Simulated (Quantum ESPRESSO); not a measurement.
# SiC (Moissanite 3C) under changes of volume

One of the cells (10.346 Å³/atom); the others are scaled copies at fixed shape and fractional positions:

```
Si C
1.0
     0.00000    2.17900    2.17900
     2.17900    0.00000    2.17900
     2.17900    2.17900    0.00000
Si C
1 1
Direct
  0.00000 0.00000 0.00000
  0.75000 0.75000 0.75000
```

```yaml
Program: Quantum ESPRESSO 7.5
Functional: r2SCAN
Potentials_or_basis: SG15 PBE 1.2
Cutoff: 1197 eV
Density_cutoff: 4789 eV
k_mesh: 8 × 8 × 8
Occupations: fermi-dirac, width 0.05 eV
Spin: no spin polarisation
```

| volume (Å³/atom) | energy over the lowest point (meV/atom) | pressure (GPa) | gap on the mesh (eV) |
| --- | --- | --- | --- |
| 9.725 | ? | ? | ? |
| 9.932 | 15.55 | 11.1 | 1.70 |
| 10.139 | 4.59 | 5.9 | 1.71 |
| 10.346 | 0.00 | 1.2 | 1.72 |
| 10.553 | 1.20 | -3.0 | 1.73 |
| 10.760 | 7.66 | -6.9 | 1.74 |
| 10.967 | 18.88 | -10.4 | 1.75 |

Task: What does the run at 9.725 Å³/atom give?

Result: Energy over the lowest point 33.55 meV/atom; pressure 16.8 GPa; gap on the mesh 1.69 eV.

Worked out: A Birch-Murnaghan fit of order 3 (a polynomial in V^(-2/3)) to the other rows has its minimum at 10.40 Å³/atom with B0 = V·E''(V) = 219 GPa and B' = 3.9. It gives 33.55 meV/atom at 9.725 Å³/atom, against the run's 33.55, and -dE/dV = 16.8 GPa, against 16.8. A straight line through the other rows of the gap, of slope 0.504 eV per unit of ln V, extrapolates to 1.69 eV, against the run's 1.69.

Energies are extrapolated to zero smearing.

Caveats: the potentials were made for another functional, which shifts forces and pressure.

A mesh can miss the band edges.

Time and hardware: 7 timed runs behind this (r2SCAN single point; inputs of 2 atoms) needed 2.1 to 2.4 min of wall time each (median 2.3 min), on 2 MPI ranks of Arm Neoverse V1. Launch command: `OMP_NUM_THREADS=1 mpirun -n 2 pw.x -nk 2 -in pw.in > pw.out`. The hosts were shared with other jobs.
